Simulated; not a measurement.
LiScS2: ε∞ with and without local fields

Plane-wave DFT with scalar-relativistic PAW potentials. The crystal relaxes under PBE to R-3m with a = 3.694 Å, c = 18.262 Å, 17.99 Å³/atom. No spin polarisation. Whether it is the stable form of this composition wasn't checked.

A sum over independent transitions (PBE, gap on the mesh 1.53 eV) gives a mean ε∞ of 7.65.

Task: What does self-consistent linear response to a field give, and why do the two differ?

Result: 6.85, which is 10.4 % lower. The response calculation lets the induced density act back: the Hartree local fields oppose the polarisation and lower ε∞, more so where the density is uneven, while the exchange-correlation kernel raises it again by part of that. The net effect here is a decrease, as usual.

An odd mesh misses points on the zone edge, so a gap read on it can be too wide.

Cost: 3 timed runs behind this took 21 s to 3.9 min of wall time each, on one thread of Intel Xeon 6975P-C (Granite Rapids), where recorded. Some hosts were shared, and the program was a development build.
